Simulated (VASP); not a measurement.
Wanted: the native input for a VASP 6.6.1 run.

| Item | Value |
| --- | --- |
| Task | single point |
| Functional | PBE |
| Potentials or basis | VASP PAW PBE potentials, release 64 (In_d, P) |
| Cutoff | 520 eV |
| k mesh | 8 × 8 × 8 |
| Occupations | gaussian, width 0.02 eV |
| Spin | no spin polarisation |
| Dipole correction | no |
| Further INCAR settings | ALGO = Fast; EDIFF = 1e-06; NBANDS = 16 |

The structure of InP lies in POSCAR:

```
InP
1.0
   -0.0104618850      2.8688129750      2.8663220500
    2.8696335150     -0.0071504200      2.8630105850
    2.8884766300      2.8843446250     -0.0259935350
In P
1 1
Direct
   -0.0142040607     -0.0196331684      0.0153881590
    0.7642040607      0.7696331684      0.7346118410
```

The cell isn't the ideal one: all atoms moved at random, cell strained at random.

One way to write it, as run:

INCAR

```
PREC = Accurate ; ENCUT = 520
EDIFF = 1E-6 ; ISMEAR = 0
SIGMA = 0.02 ; LREAL = False
LASPH = True ; NELM = 100
ALGO = Fast ; ISIF = 2
LWAVE = False ; LCHARG = False
GGA = PE ; NBANDS = 16
```

KPOINTS

```
Automatic mesh
0
Gamma
  8 8 8
```

Potentials or basis: VASP PAW PBE potentials, release 64 (In_d, P).

Launch:

```console
$ cat potpaw_PBE.64/In_d/POTCAR potpaw_PBE.64/P/POTCAR > POTCAR
$ mpirun -np 1 vasp_std > vasp.out
```

It gave:

| Quantity | Value |
| --- | --- |
| Pressure | 8.7 GPa |
| Largest force | 1.789 eV/Å |
| Band gap on the k mesh | 0.73 eV, direct |

Caveat: spin-orbit coupling is left out, which moves the levels of the heavy elements; forces of over 1 eV/Å show positions far from the minimum, so gaps and moduli don't describe the material at rest.

Run time: 2.3 min on 1 thread of AMD EPYC 9R45 (Zen 5), with other jobs on the host, peak memory 0.28 GiB.
